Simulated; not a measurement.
input.yaml

```yaml
crystal:
  lattice:
    - [4.3252009967, -0.0136436358, -0.0224446231]
    - [-2.1744162336, 3.7389166064, -0.0224379465]
    - [-0.02191696, -0.03795376, 4.154148]
  atoms:
    - { symbol: "Y", position: [-0.0770188533, -0.0770188533, -0.0100292403] }
    - { symbol: Ga, position: [0.3558632117, 0.7211556415, 0.5050146202] }
    - { symbol: Ga, position: [0.7211556415, 0.3558632117, 0.5050146202] }
basis:
  ecutwfc: 420
kpoints:
  mp_grid: { grid: [10, 10, 10] }
hamiltonian:
  xc: pbe
scf:
  occupations: { method: gaussian, width: 0.1 }
output:
  forces: true
  stress: true
  eigenvalues: true
```

It can be run as
```bash
dft run input.yaml --threads 1 --pin off --backend cpu --events-out ev --progress --plain --runs-dir out  # memory cap (--max-ram) not shown
```

These are results of DFT PBE, scalar-relativistic, plane waves, PAW, not measurements.

Part of what the program printed, abridged:

```
Warning: crystal.lattice misses the space group found at crystal.symmetry.tolerance 1.0e-5 in a digit that the deck types, which is why this is a warning: making the lattice exact moves one of its numbers by a whole unit of that number's last typed decimal, or more. ...
Pseudopotentials: kind: paw
Pseudopotential: Y, paw, valence charge 11, recommended cutoff 420 eV (normal)
Pseudopotential: Ga, paw, valence charge 13, recommended cutoff 420 eV (normal)
Functional definition: PBE
Crystal: 3 atoms, lattice volume = 67.048 Å³
Basis set: ecut = 420 eV, 1303 PW (Γ), exchange–correlation on 60×60×60 points (8 copies of the dense FFT grid, shifted against one another)
Bands: 23, of which v1, the nominal top of the filled ones, is band 19 counted from 1 (18 counted from 0)
Symmetry: 2 space group operations
Space group: Cm (ITA 8), of the structure as read, at distance tolerance 4.1e-5 Å
k-points: 282 of 1000 (time reversal used)
Initial density: superposition of atomic densities (neutral atoms: chi_scale 0, normalization atom), corrected by the library's trained network
Initial wavefunctions: pseudopotential atomic-orbital guess
Functional: x = pbe(κ = 0.804, μ = 0.21951497), c = pbe(β = 0.06672455)
SCF iter   1: F=—  HF=-11416.098358 eV  |F-HF|=—  |Δ(HF+E_count)|=         —  Δρ=1.92e-3  dr2=4.44e-3  ethr=1.77e-3  ⟨swp⟩=5.9  Hψ=28720  notcnv=0
SCF iter   2: F=—  HF=-11416.096909 eV  |F-HF|=—  |Δ(HF+E_count)|=   1.45e-3  Δρ=1.25e-3  dr2=1.76e-3  ethr=1.20e-5  ⟨swp⟩=2.4  Hψ=11757  notcnv=0
SCF iter   3: F=—  HF=-11416.096811 eV  |F-HF|=—  |Δ(HF+E_count)|=   9.77e-5  Δρ=7.82e-4  dr2=3.57e-4  ethr=4.74e-6  ⟨swp⟩=2.0  Hψ=10529  notcnv=0
SCF iter   4: F=—  HF=-11416.096520 eV  |F-HF|=—  |Δ(HF+E_count)|=   2.91e-4  Δρ=2.15e-4  dr2=3.12e-5  ethr=9.64e-7  ⟨swp⟩=2.0  Hψ=10542  notcnv=0
SCF iter   5: F=—  HF=-11416.096513 eV  |F-HF|=—  |Δ(HF+E_count)|=   6.90e-6  Δρ=7.31e-5  dr2=5.99e-6  ethr=8.42e-8  ⟨swp⟩=2.0  Hψ=10334  notcnv=0
SCF iter   6: F=—  HF=-11416.096513 eV  |F-HF|=—  |Δ(HF+E_count)|=   1.08e-7  Δρ=2.30e-5  dr2=4.16e-7  ethr=1.62e-8  ⟨swp⟩=2.0  Hψ=8288  notcnv=0
SCF iter   7: F=-11416.096513 eV  HF=-11416.096513 eV  |F-HF|=7.21e-9  |Δ(HF+E_count)|=   7.54e-8  Δρ=4.88e-6  dr2=1.58e-8  ethr=2.70e-10  ⟨swp⟩=5.2  Hψ=26545  notcnv=0
SCF 1 converged in 7 iterations: F = -11416.096513 eV  dr2 = 1.58e-8
SCF converged after 7 iterations
Free energy (F): -11416.096513 eV
Harris-Foulkes:  -11416.096513 eV  (|F-HF|=7.21e-9)
Internal energy: -11416.089931 eV  (E = F + TS)
E sigma→0 (E₀):  -11416.093222 eV
Entropy (-TS):   -0.006582 eV (-2.194 meV/atom)
Fermi energy:    9.947448 eV
--- Per-component energies (eV) ---
  E_band       = -180.594891
  E_kinetic    = 536.912717
  E_local      = -4587.652783  (includes V_loc(G=0)·N_el)
  E_nonlocal   = 894.045719
  E_hartree    = 2079.753370
  E_xc         = -313.104472
  E_vxc        = -317.100153  (∫ρ·V_xc dr)
  E_paw        = -6797.541978  (= ΣΔE_a)
  E_vpaw       = -866.310766  (= ΣTr[D̂ρ^β])
  E_aug_tail   = -0.000214  (compensation charges beyond the density's cutoff)
  E_ewald      = -3228.502289
  E_smearing   = -0.006582  (= −TS)
--- Forces (eV/Å), atoms counted from 1 ---
  atom   1  Y      0.73232903     1.26843111     0.48863744
  atom   2  Ga     0.52978988    -1.15149464    -0.24431789
  atom   3  Ga    -1.26211854    -0.11693585    -0.24431791
--- Stress (GPa, compression-positive) ---
       -2.577174       3.063574       0.888438
        3.063574       0.960337       1.538820
        0.888438       1.538820       2.190134
  P = ⅓ Tr σ = 0.1911 GPa (1.911 kbar)
--- Band table (eV; the first three rows and the last of 282) ---
  k-point 0: bands = ["-32.8802", "-12.8885", "-12.8503", "-12.8246", "-5.0236", "-4.8853", "-4.8588", "-4.7544", "-4.7413", "-4.6964", "-4.6837", "-4.6248", "-4.5039", "-4.5022", "0.3672", "8.7184", "9.4442", "9.5988", "9.9342", "10.2707", "12.3070", "12.6572", "12.8153"]
  k-point 1: bands = ["-32.8798", "-12.8980", "-12.8495", "-12.8240", "-5.0229", "-4.8854", "-4.8587", "-4.7535", "-4.7413", "-4.6971", "-4.6835", "-4.6240", "-4.5039", "-4.5007", "0.4441", "8.7542", "8.7710", "9.5448", "10.3111", "10.5130", "11.6436", "12.2930", "13.4897"]
  k-point 2: bands = ["-32.8790", "-12.9227", "-12.8476", "-12.8224", "-5.0211", "-4.8857", "-4.8585", "-4.7512", "-4.7414", "-4.6988", "-4.6833", "-4.6219", "-4.5040", "-4.4969", "0.6600", "7.6935", "8.9079", "9.7099", "10.3964", "11.1074", "11.1506", "11.7114", "13.7430"]
  k-point 281: bands = ["-32.8732", "-12.9635", "-12.8864", "-12.8598", "-5.0018", "-4.9284", "-4.8978", "-4.8820", "-4.7241", "-4.6583", "-4.5793", "-4.5386", "-4.5039", "-4.4942", "2.3137", "5.2941", "8.1228", "8.1679", "8.8076", "10.7472", "13.3541", "13.4075", "13.7335"]
```

The calculation finished and met its thresholds.

The PBE single point behind this (3 atoms in its input) took 25 s (wall time) on one thread (processor not recorded). The program was a development build.
